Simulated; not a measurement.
**Settings and field gradients in K2PtBr6**

Cell: a COD entry, its atoms then relaxed with PBE in this cell.

```cif
data_K2PtBr6
_symmetry_space_group_name_H-M 'Fm-3m'
_symmetry_Int_Tables_number 225
_cell_length_a 10.3500
_cell_length_b 10.3500
_cell_length_c 10.3500
_cell_angle_alpha 90.000
_cell_angle_beta 90.000
_cell_angle_gamma 90.000
loop_
_atom_site_label
_atom_site_type_symbol
_atom_site_symmetry_multiplicity
_atom_site_Wyckoff_symbol
_atom_site_fract_x
_atom_site_fract_y
_atom_site_fract_z
K K 8 c 0.2500 0.2500 0.2500
Pt Pt 4 a 0.0000 0.0000 0.0000
Br Br 24 e 0.2409 0.5000 0.5000
```

One atom of each set is listed; the run and its k-mesh use a cell of 9 atoms with edges of 7.32, 7.32, 7.32 Å.

Reference run. Level of theory: DFT, PBE, plane waves and PAW, scalar-relativistic, 420 eV cutoff, Γ-centred 5×5×5 k-points, Fermi–Dirac smearing 0.02 eV.

It gives V_zz (10²¹ V/m²) Br 56.3 (η 0.00), among others. Each of these runs changes the input as listed (caps on SCF iterations aside):

A. hamiltonian.xc: pbe → rpbe
B. kpoints.mp_grid.grid: [5, 5, 5] → [2, 2, 2]; scf.initial_density.chi_scale: not typed → 0.1

(1) How does each run end, and how far do the gradients move?

Answers

(1) 

```json
{"run": "A", "Br V_zz (η)": "56.8 (0.00)", "largest change of a gradient tensor, all atoms": "0.44", "note": "converged"}
{"run": "B", "Br V_zz (η)": "55.5 (0.00)", "largest change of a gradient tensor, all atoms": "0.82", "note": "converged; mesh coarser than the reference's"}
```

Run B moves them most, on Br (V_zz from 56.3 to 55.5).

In run B the shift comes from kpoints.mp_grid.grid: the other keys steer the path to self-consistency or leave the density as it is.

On the reference run: Without spin–orbit coupling the gradients at and beside Pt can be off by some per cent, at some sites by more.

Run times: 3 timed runs behind this (inputs of 9 atoms) took 3 to 13 s of wall time each, on one thread of AMD EPYC 9R45 (Zen 5). Launch command: `dft run input.yaml --threads 1 --pin off --max-ram 2560MiB --backend cpu --events-out ev --progress --plain --runs-dir out`. The hosts were shared, and the program was a development build.
